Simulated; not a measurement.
All numbers below come from DFT PBE, scalar-relativistic, plane waves, PAW.

Cutoff 420 eV; k points 18×18×6 on the computed 4-atom cell (Γ-centred); Gaussian smearing, width 0.10 eV; no spin polarisation.

Structure with the computed forces (eV/Å) in the last three columns:

```xyz
4
Lattice="2.7856 0.0000 0.0000 -1.3928 2.4124 0.0000 0.0000 0.0000 8.3999" Properties=species:S:1:pos:R:3:forces:R:3 pbc="T T T" pressure_GPa=11.54
Mo    0.0000    0.0000    0.0000    0.0000    0.0000    0.0000
Ru    1.3928    0.8041    2.0741    0.0000    0.0000   -0.3260
Ru    1.3928    0.8041    6.3258    0.0000    0.0000    0.3260
Pd    0.0000    0.0000    4.1999    0.0000    0.0000    0.0000
```

Stress tensor (GPa, compression positive):

```
 5.82  0.00  0.00
 0.00  5.82  0.00
 0.00  0.00 22.99
```

Spin polarisation was left out, and a magnetic state may lie lower.

The PBE single point behind this (4 atoms in its input) took 10 s on one thread (processor not recorded). The program was a development build.
